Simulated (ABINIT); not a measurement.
Runs of ABINIT 10.8.3 (patched build) on AlPt. The structure is cubic, space group Pm-3m (No. 221). Conventional cell: a = 3.092 Å, b = 3.092 Å, c = 3.092 Å, α = 90.00°, β = 90.00°, γ = 90.00°. Pt (site symmetry m-3m) has 8 Al at 2.68 Å as nearest neighbours. Al (site symmetry m-3m) has 8 Pt at 2.68 Å as nearest neighbours. Measurements of this composition are mostly on another form, of space group No. 198.

```tsv
level	gap on the mesh (eV)	pressure (GPa)
LDA	none	-9.1
PW91	none	-0.3
revPBE	none	1.4
AM05	none	-6.5
WC	none	(c)
r2SCAN	none	-4.3
PBEsol	none	(a)
RPBE	none	2.2
SCAN	none	-9.8
BLYP	none	(b)
```

Alike in all rows: task single point; potentials or basis JTH PAW PBE v2.0; no spin polarisation; cell as given; k mesh 9 × 9 × 9; cutoff (eV) 517; smearing fermi-dirac 0.05 eV.

**Question.** Estimate the missing entries.

**Answer.** (a) -5.7; (b) 6.8; (c) -4.7.

Caveats: the PAW data sets were made with another functional, which shifts forces and pressure a little.

A k mesh can miss the band edges, and the runs leave out spin-orbit coupling on Pt.

A gap of «none» marks a metal or a gap under the smearing width.

Runs at the PBE level aren't shown here.

Timing: 10 timed runs behind this (inputs of 2 atoms) took 7.7 to 27 s of wall time each (median 12 s), on one thread of Intel Xeon 6975P-C (Granite Rapids). Of these: LDA single point, 7.7 s; RPBE single point, 10 s; PBEsol single point, 13 s; r2SCAN single point, 27 s. The times give a sense of scale, and aren't a controlled comparison. The hosts were shared with other jobs.
